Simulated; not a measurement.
CsCdBr$_{3}$: reading a single point

```xyz
10
Lattice="6.8670 0.0000 0.0000 -3.4335 5.9470 0.0000 0.0000 0.0000 5.9018" Properties=species:S:1:pos:R:3 pbc="T T T"
Cd    0.0000    0.0000    0.0000
Cd    0.0000    0.0000    2.9509
Br   -1.4764    4.8171    1.4755
Br    1.9571    1.1299    4.4264
Br    0.0000    2.2599    1.4755
Br    4.9099    1.1299    4.4264
Br    1.4764    4.8171    1.4755
Br    3.4335    3.6871    4.4264
Cs    3.4338    1.9821    1.4755
Cs    0.0003    3.9649    4.4264
```

The numbers come from plane-wave PAW DFT: r2SCAN, no spin polarisation, 500 eV, 5×5×5 Γ-centred k points, tetrahedron occupations. Nothing was relaxed.

Q: Which atom feels the largest force, and which way?

A: The largest is on Br3 (and as large on other atoms): 1.71 eV/Å, components (-1.48, 0.86, 0.00). It makes 33° with the line to a nearest neighbour, Cd1 at 2.70 Å, pointing towards it.

Q: Is it stable against the elements?

A: -1.05 eV an atom against the elements' usual phases (free molecules for gases, crystals otherwise, with no correction for O₂ or N₂), so it is bound against them; other compounds may still compete. Relaxing would lower it.

Q: Metal or insulator? Give the gap.

A: The gap is 2.50 eV, indirect (the least direct gap found is 2.67 eV).

Q: Which orbitals make up the band edges?

A: Within 0.7 eV of the edges, the states project mainly on Br p (93 %) below the gap and on Cd s (59 %) and Br p (24 %) above it.

Origin: a database entry at a rescaled volume. Caveats: empty levels are not fully converged; atoms or cell far from equilibrium; forces and stress under tetrahedra may miss the slope of the energy.

Cost: the run behind this (10 atoms in its input) took 2 min (wall time) on one thread (processor not recorded). The program was a development build.
